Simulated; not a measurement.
**Calculated ⁹⁷Mo NMR of the central transition for Rb2MoS4**

Cell: a refined structure from the COD.

```cif
data_Rb2MoS4
_symmetry_space_group_name_H-M 'Pnma'
_symmetry_Int_Tables_number 62
_cell_length_a 9.6596
_cell_length_b 7.0354
_cell_length_c 12.4360
_cell_angle_alpha 90.000
_cell_angle_beta 90.000
_cell_angle_gamma 90.000
loop_
_atom_site_label
_atom_site_type_symbol
_atom_site_symmetry_multiplicity
_atom_site_Wyckoff_symbol
_atom_site_fract_x
_atom_site_fract_y
_atom_site_fract_z
Rb1 Rb 4 c 0.4627 0.7500 0.6673
Rb5 Rb 4 c 0.1571 0.7500 0.3935
Mo Mo 4 c 0.7470 0.7500 0.4245
S13 S 4 c 0.5235 0.7500 0.3941
S17 S 4 c 0.7916 0.7500 0.5964
S21 S 8 d 0.8408 0.4992 0.3520
```

One atom of each set is listed.

Level of theory: DFT, PBE, plane waves and PAW, scalar-relativistic, 420 eV cutoff, Γ-centred 3×4×3 k-points, Fermi–Dirac smearing 0.02 eV.

⁹⁷Mo has I = 5/2 and Q = 255.0 mb (Pyykkö 2018); at 14.1 T its Larmor frequency is ν₀ = 40.1 MHz (from the bare nuclear moment; shielding lowers the observed one by a per cent or two). Only the quadrupole interaction is simulated: positions count from each site's isotropic chemical shift, and J coupling is left out, as are shift anisotropy and dipolar coupling, which fast spinning averages.

Task: Simulate the second-order pattern (fast magic-angle spinning, Gaussian broadening 0.8 kHz) of site Mo (4 S at 2.18–2.19 Å).

Result: The calculation gives C_Q = 7.53 MHz and η = 0.42, so ν_Q = 1.13 MHz and the centre of gravity lies at -224 ppm (-8.98 kHz).

(offset (kHz), height): (-22.90, 0), (-22.15, 2), (-21.40, 8), (-20.65, 9), (-19.91, 9), (-19.16, 9), (-18.41, 10), (-17.67, 10), (-16.92, 15), (-16.17, 30), (-15.43, 36), (-14.68, 40), (-13.93, 45), (-13.19, 54), (-12.44, 86), (-11.69, 100), (-10.94, 78), (-10.20, 71), (-9.45, 69), (-8.70, 69), (-7.96, 72), (-7.21, 80), (-6.46, 98), (-5.72, 95), (-4.97, 74), (-4.22, 64), (-3.48, 58), (-2.73, 53), (-1.98, 49), (-1.23, 33), (-0.49, 4), (0.26, 0)

The largest force is 0.3 eV/Å, so the atoms aren't at the calculated equilibrium and relaxing them would move these values. Without spin–orbit coupling (the program notes it for Mo) the gradients can shift by some per cent, and by up to a factor of two, as the program warns.

Cost: the run behind this (28 atoms in its input) took 3 min (wall time) on one thread of Arm Neoverse V1, with a peak memory of 1.6 GiB. Launch command: `dft run input.yaml --threads 1 --pin off --max-ram 3072MiB --backend cpu --events-out ev --progress --plain --runs-dir out`. The host was shared, so the time is rough. The program was a development build.
